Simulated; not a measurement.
# ScC (Fm-3m), a film clamped to a substrate

The calculation used DFT PBE, scalar-relativistic, plane waves, PAW. Cutoff 420 eV, Γ-centred 18×18×18 k-points, Gaussian smearing of 0.15 eV. No spin polarisation. Energies are free energies at this smearing, counted from the undisturbed cell; pressure is positive in compression.

The undisturbed cell (as given, not relaxed at this level; it stands at -0.5 GPa, and it needn't be the usual structure):

```
Sc C
1.0
     0.00000    2.34287    2.34287
     2.34287    0.00000    2.34287
     2.34287    2.34287    0.00000
Sc C
1 1
Direct
  0.00000 0.00000 0.00000
  0.50000 0.50000 0.50000
```

The cell (2 atoms, V0 = 25.72 Å³) is strained by p along both x and y and by q along z, fractional coordinates fixed. τp = (1/V0) ∂E/∂p = (σxx + σyy)(1 + p)(1 + q) and τq = (1/V0) ∂E/∂q = σzz(1 + p)², with tension positive.

| p | q | ΔE (meV/atom) | τp (GPa) | τq (GPa) |
| --- | --- | --- | --- | --- |
| 0.000 | 0.000 | 0.00 | 0.92 | 0.46 |
| -0.050 | 0.000 | 86.22 | -47.79 | -7.14 |
| 0.050 | 0.000 | 67.50 | 30.05 | 8.23 |
| 0.000 | -0.050 | 33.88 | -7.52 | -18.82 |
| 0.000 | 0.050 | 27.08 | 8.07 | 11.94 |

Question: Get the second derivatives of the energy density.

Answer: Central differences give A = ∂τp/∂p = 778 GPa (C11 + C22 + 2 C12), C = ∂τq/∂q = 308 GPa (C33) and the cross term B = ∂τq/∂p = 154 GPa (C13 + C23); ∂τp/∂q = 156 GPa must equal B, and any difference shows higher-order terms. Steps this large leave an error of some per cent of A or C in all of these, which can swamp a small B. The ions are clamped. In a cubic crystal C11 = C = 308, C12 = B/2 = 77 GPa and A should be 2(C11 + C12) = 769 GPa; the bulk modulus is (C11 + 2 C12)/3 = 154 GPa.

Question: A film of this crystal grows with z along the normal on a substrate that imposes p. How does its thickness respond, and what does the misfit cost?

Answer: Count p and q from the stress-free cell. A free surface needs τq = 0, so q = −(B/C) p = -0.50 p. The energy density left is (A − B²/C) p²/2 = M p², with the biaxial modulus M = 351 GPa; a misfit of 1 % costs 2.82 meV/atom, against 3.12 meV/atom if the thickness were held.

In a metal these slopes depend on the k mesh and the smearing.

Timing: 8 of the runs behind this (PBE single point; inputs of 2 atoms) took 2.3 to 7.4 s of wall time each (median 5.4 s), on one thread (processor not recorded). The program was a development build.
